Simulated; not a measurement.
**CoO (P6_3mc)**

Theory: DFT r2SCAN, scalar-relativistic, plane waves, PAW.

Settings: cutoff 500 eV, Γ-centred mesh 12×12×6 on the computed 4-atom cell, Gaussian smearing of 0.02 eV; collinear spin from starting moments -2.57 2.57 0.14 -0.14 μB.

The structure is relaxed at this level of theory with its symmetry kept. This wurtzite form isn't the usual stable structure of the compound.

```cif
data_structure
_symmetry_space_group_name_H-M 'P6_3mc'
_symmetry_Int_Tables_number 186
_cell_length_a 3.2024
_cell_length_b 3.2024
_cell_length_c 5.2320
_cell_angle_alpha 90.000
_cell_angle_beta 90.000
_cell_angle_gamma 120.000
_cell_volume 46.47
loop_
_atom_site_label
_atom_site_type_symbol
_atom_site_symmetry_multiplicity
_atom_site_Wyckoff_symbol
_atom_site_fract_x
_atom_site_fract_y
_atom_site_fract_z
_atom_site_occupancy
Co1 Co 2 b 0.33333 0.66667 0.00330 1
O1 O 2 b 0.33333 0.66667 0.37170 1
```

**Question.** Formation energy from the elements' standard states (uncorrected)?

**Answer.** -1.099 eV/atom.

**Question.** Generalised Kohn–Sham band gap?

**Answer.** 0.69 eV, indirect from K to Γ.

**Question.** Löwdin character of the top 1 eV of the valence band?

**Answer.** Co 3d 84 %, O 2p 14 %.

**Question.** Löwdin character of the lowest 1 eV of the conduction band?

**Answer.** Co 3d 78 %, O 2p 8 %, unprojected 8 %.

**Question.** Electron masses at the edge by Cartesian direction of the standard setting (m_e; degenerate bands sorted by energy; no spin-orbit coupling)?

**Answer.** x: 0.35, 0.35; y: 0.35, 0.35; z: 0.45, 0.45.

**Question.** Hole masses at the edge by Cartesian direction of the standard setting (m_e; degenerate bands sorted by energy; no spin-orbit coupling)?

**Answer.** x: 2.9, 2.9; y: 2.9, 2.9; z: 2.1, 2.1.

**Question.** Bader charges (e)?

**Answer.** Co (2 in the cell) 1.26, O (2 in the cell) -1.26.

**Question.** Total moment?

**Answer.** 0.00 μB per cell.

**Question.** Site moments (μB; atoms counted from 1 over the whole cell)?

**Answer.** Co (atom 1) -2.34, Co (atom 2) 2.34, O (atom 3) 0.13, O (atom 4) -0.13.

The state reached may not be the lowest one.

Only this magnetic start was tried.

Cost: 3 of the runs behind this (inputs of 2 to 4 atoms) took 49 s to 3.3 min of wall time each, on one thread of Arm Neoverse V2 (where recorded). Launch command of the longest: `dft run input.yaml --threads 1 --pin off --max-ram 2560MiB --backend cpu --events-out ev --progress --plain --runs-dir out`. Some hosts were shared, and the program was a development build.
